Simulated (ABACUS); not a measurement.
SnAs:

```xyz
2
Lattice="0.0000 2.8405 2.8405 2.8405 0.0000 2.8405 2.8405 2.8405 0.0000" Properties=species:S:1:pos:R:3 pbc="T T T"
Sn    0.0000    0.0000    0.0000
As    2.8405    2.8405    2.8405
```

```yaml
Program: ABACUS 3.10.1
Task: single point
Functional: PBE
Potentials_or_basis: PseudoDojo NC SR 0.4.1 PBE standard
Cutoff: 1143 eV
Density_cutoff: 4572 eV
Basis: plane waves
k_mesh: 8 × 8 × 8
Occupations: fermi-dirac, width 0.05 eV
Spin: no spin polarisation
```

On this cell: pressure 5.0 GPa; largest force zero by symmetry; band gap on the k mesh none (metal or under the smearing width).

The same run follows on a disturbed copy (atoms moved at random, drawn with an rms of 0.05 Å):

```
Sn As
1.0
     0.00000    2.84050    2.84050
     2.84050    0.00000    2.84050
     2.84050    2.84050    0.00000
Sn As
1 1
Direct
  0.01115 0.00113 0.99703
  0.50723 0.49538 0.49176
```

Problem. What does the disturbed cell give?

Solution. The energy (extrapolated to zero smearing) moves by +1.2 meV/atom; pressure 5.0 GPa; largest force 0.099 eV/Å; band gap on the k mesh none (metal or under the smearing width).

Forces on the atoms (eV/Å):
```
Sn  -0.063 -0.053 -0.055
As   0.063  0.053  0.055
```

Timing: of two timed runs behind this (PBE single point; inputs of 2 atoms), the shorter took 16 s of wall time and the longer 1.9 min, on 4 MPI ranks of AMD EPYC 7R43 (Zen 3). Launch command: `OMP_NUM_THREADS=1 mpirun -np 4 abacus > log`. The hosts were shared, so the times are rough.
